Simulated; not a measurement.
**ZrCu5: one input, then a changed one**

The cell is COD entry 1524372, as deposited and not checked against the literature; nothing was relaxed. Its inner coordinates are ideal values, not refined ones.

First run: DFT, PBE, all-electron LAPW, scalar-relativistic.

Command: `dft run input.yaml --threads 2 --pin off --max-ram 6144MiB --backend cpu --events-out ev --progress --plain --runs-dir out` The run took 3 min on 2 threads of Arm Neoverse V1, with other jobs on the host, peak memory 0.73 GiB.

```yaml
crystal:
  lattice:
    - [0.0, 3.435, 3.435]
    - [3.435, 0.0, 3.435]
    - [3.435, 3.435, 0.0]
  atoms:
    - { symbol: Zr, position: [0.0, 0.0, 0.0] }
    - { symbol: Cu, position: [0.75, 0.75, 0.75] }
    - { symbol: Cu, position: [0.375, 0.875, 0.375] }
    - { symbol: Cu, position: [0.375, 0.375, 0.875] }
    - { symbol: Cu, position: [0.375, 0.375, 0.375] }
    - { symbol: Cu, position: [0.875, 0.375, 0.375] }
kpoints:
  mp_grid: { grid: [7, 7, 7] }
  band_path:
    path:
      - [0.0, 0.0, 0.0]
      - [-0.5, -0.5, 0.0]
      - [-0.375, -0.375, 0.25]
      - [-0.375, 0.0, 0.375]
      - [0.0, 0.0, 0.0]
      - [0.0, 0.0, 0.5]
      - [-0.5, -0.25, 0.25]
      - [-0.5, -0.5, 0.0]
    npoints: 14
scf:
  occupations: { method: fermi_dirac, width: 0.08 }
hamiltonian:
  xc: pbe
  pseudopotentials: { kind: all_electron, lapw: { basis_error: 0.0005 } }
output:
  forces: true
  stress: true
  eigenvalues: true
  fatbands: true
  populations: true
  dos: { projected: true, de: 0.2, e_range: [-14, 8] }
```

Result: converged; pressure 1.90 GPa; largest force 0.259 eV/Å; 14 SCF iterations.

Spin polarisation is left out, and whether a magnetic state lies lower isn't shown here.

A second input differs as follows:

```diff
@@ -25,5 +25,6 @@
     npoints: 14
 scf:
-  occupations: { method: fermi_dirac, width: 0.08 }
+  occupations: { method: methfessel_paxton, width: 1.0 }
+  max_iter: 75
 hamiltonian:
   xc: pbe
@@ -33,6 +34,4 @@
   stress: true
   eigenvalues: true
-  fatbands: true
   populations: true
-  dos: { projected: true, de: 0.2, e_range: [-14, 8] }
```

Q: What is wrong with it, and what does the program do?

A: The fault is a smearing of electronvolts. The run converged; energy at zero smearing -5.7 meV/atom from the first run; pressure 1.37 GPa; largest force 0.241 eV/Å; 13 SCF iterations. Such numbers aren't properties of the crystal. The log ends:
```
  k-point 1: bands = ["-382.6746", "-295.5552", "-295.5552", "-295.5552", "-152.7152", "-152.7152", "-152.7152", "-152.7128", "-152.7128", "-96.1255", "-96.1079", "-96.1072", "-96.1072", "-95.8445", "-53.5568", "-53.5214", "-53.5211", "-53.5211", "-53.5095", "-53.5095", "-53.4592", "-53.4592", "-53.4568", "-53.4106", "-53.4048", "-53.4048", "-53.2100", "-53.2099", "-53.2099", "-32.5620", "-10.5896", "-10.5870", "-10.5870", "8.1806", "11.5625", "12.0486", "12.0633", "12.0633", "12.6247", "12.7606", "12.7606", "12.8799", "12.8799", "13.6760", "13.6760", "13.8588", "13.8797", "13.8797", "14.1596", "14.1596", "14.2521", "14.2693", "14.2890", "14.2890", "14.5113", "14.5113", "14.9759", "14.9759", "15.1473", "15.2100", "15.8567", "15.8567", "16.7768", "17.1880", "17.1880", "19.9541", "20.4048", "20.4048", "20.9729", "23.2570", "23.2570", "23.7663", "24.3560", "24.3560", "25.0152", "26.6507", "26.6507", "27.9725", "31.1227", "31.1227"]
  k-point 2: bands = ["-382.6746", "-295.5552", "-295.5552", "-295.5552", "-152.7152", "-152.7152", "-152.7152", "-152.7128", "-152.7128", "-96.1237", "-96.1097", "-96.1072", "-96.1072", "-95.8445", "-53.5465", "-53.5181", "-53.5181", "-53.5136", "-53.5036", "-53.5036", "-53.4663", "-53.4663", "-53.4568", "-53.4288", "-53.4067", "-53.4067", "-53.2101", "-53.2099", "-53.2099", "-32.5618", "-10.5958", "-10.5874", "-10.5874", "8.8013", "11.5118", "12.1425", "12.1425", "12.1547", "12.4044", "12.8528", "12.8528", "12.9902", "12.9902", "13.5516", "13.5749", "13.5749", "13.7228", "13.7228", "13.9122", "14.1084", "14.1084", "14.2575", "14.2729", "14.2729", "14.4095", "14.5857", "14.5857", "14.6492", "14.6492", "15.2100", "16.0777", "16.0777", "16.7857", "17.4924", "17.4924", "19.2545", "20.0140", "20.0140", "21.5937", "22.9196", "22.9196", "24.6828", "24.6828", "24.8690", "26.2198", "27.9835", "27.9835", "29.5915", "29.5915", "29.8930"]
  k-point 19: bands = ["-382.6746", "-295.5552", "-295.5552", "-295.5552", "-152.7152", "-152.7152", "-152.7152", "-152.7128", "-152.7128", "-96.1180", "-96.1154", "-96.1072", "-96.1072", "-95.8445", "-53.5209", "-53.5081", "-53.5072", "-53.5068", "-53.4924", "-53.4911", "-53.4789", "-53.4728", "-53.4669", "-53.4598", "-53.4170", "-53.4133", "-53.2101", "-53.2100", "-53.2099", "-32.5613", "-10.5967", "-10.5951", "-10.5906", "10.7167", "11.2020", "11.6232", "12.2878", "12.6355", "12.6860", "12.8571", "12.8821", "12.9344", "12.9914", "13.1193", "13.2327", "13.3777", "13.4131", "13.5724", "13.6858", "13.7146", "13.8373", "14.0610", "14.1143", "14.3390", "14.4342", "14.4727", "14.5547", "14.6091", "14.7383", "14.7637", "14.9749", "15.6400", "17.1615", "17.9965", "18.1743", "18.4468", "18.8373", "20.4207", "22.2411", "23.1740", "24.2425", "24.8541", "25.9092", "27.0471", "27.3252", "28.0631", "28.4159", "29.6353", "30.1714", "30.9394"]
--- Löwdin populations: 6 sites ---
  site symbol       q [e]
     0     Zr     40.2746
     1     Cu     28.7097
     2     Cu     28.7592
     3     Cu     28.7592
     4     Cu     28.7592
     5     Cu     28.7592
  spilling = 0.005290 (of n_electrons = 185.000000)
```
